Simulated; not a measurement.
Density of states of VSe2 (P-3m1, a = 3.422 Å, b = 3.422 Å, c = 6.369 Å, α = 90.00°, β = 90.00°, γ = 120.00°), in states per eV and primitive cell, averaged over bins of 0.4 eV. Computed with DFT r2SCAN, scalar-relativistic, plane waves, PAW.

Plane waves to 500 eV, a k mesh through Γ of 12×12×8 on the computed 3-atom cell and Gaussian smearing (0.10 eV); collinear spin from starting moments 1.38 -0.15 -0.15 μB.

The cell is relaxed at this level. The states (both spins) are summed by tetrahedra on a 18×18×12 mesh at the self-consistent density. Energies are bin centres; the table starts no lower than −8 eV and ends at 6 eV, or lower where the solved bands end.

It is a metal at this level.

```
E − E_F (eV) total V 3d up Se 4p up Se 4p down V 3d down V 4s up Se 4s up
       -5.75   0.53     0.06      0.25        0.13       0.02     0.04      0.01
       -5.35   1.19     0.11      0.44        0.44       0.06     0.05      0.02
       -4.95   2.09     0.16      0.77        0.87       0.10     0.06      0.03
       -4.55   3.76     0.30      1.43        1.57       0.20     0.04      0.05
       -4.15   1.34     0.14      0.49        0.48       0.08     0.03      0.03
       -3.75   1.67     0.25      0.60        0.59       0.13     0.01      0.01
       -3.35   2.86     0.55      1.09        0.89       0.21     0.01      0.03
       -2.95   3.66     0.77      1.08        1.27       0.41     0.01      0.03
       -2.55   4.18     0.76      1.12        1.50       0.67     0.01      0.03
       -2.15   2.84     0.34      0.84        1.17       0.36     0.01      0.03
       -1.75   2.45     0.39      0.83        0.99       0.14     0.01      0.02
       -1.35   1.98     0.41      0.57        0.82       0.10     0.00      0.01
       -0.95   1.45     0.60      0.30        0.43       0.08     0.00      0.01
       -0.55   1.69     0.98      0.37        0.24       0.05     0.01      0.02
       -0.15   0.93     0.63      0.14        0.11       0.03     0.01      0.00
        0.25   2.74     2.00      0.58        0.06       0.04     0.03      0.01
        0.65   2.76     1.17      0.97        0.07       0.49     0.01      0.01
        1.05   1.31     0.01      0.01        0.14       1.11     0.00      0.00
        1.45   0.85     0.00      0.00        0.13       0.69     0.00      0.00
        1.85   3.26     0.35      0.21        0.37       2.23     0.00      0.02
        2.25   3.26     0.62      0.48        0.23       1.79     0.00      0.03
        2.65   2.62     0.78      0.73        0.28       0.69     0.01      0.04
        3.05   3.10     0.75      0.76        0.52       0.91     0.01      0.04
        3.45   2.09     0.01      0.02        0.77       1.17     0.00      0.00
        3.85   0.40     0.00      0.00        0.13       0.24     0.00      0.00
        4.25   0.00     0.00      0.00        0.00       0.00     0.00      0.00
        4.65   0.00     0.00      0.00        0.00       0.00     0.00      0.00
        5.05   0.00     0.00      0.00        0.00       0.00     0.00      0.00
        5.45   0.05     0.00      0.00        0.00       0.00     0.00      0.00
```

The columns after the total are the main Löwdin projections on the occupied valence shells of the potentials; 2 others are left out. The rest of the total lies in those, in shells that are empty in the free atom, which aren't projected, and between the atoms.

The state reached may not be the lowest one. The cell holds one magnetic atom, so it can only be ferromagnetic; an antiferromagnetic order may lie lower. The cell holds layers, and where no dispersion correction was added their binding is poorly described.

Only this magnetic start was tried.

Cost: 1 run of about 4 core-minutes, on Arm Neoverse V1 (shared hosts).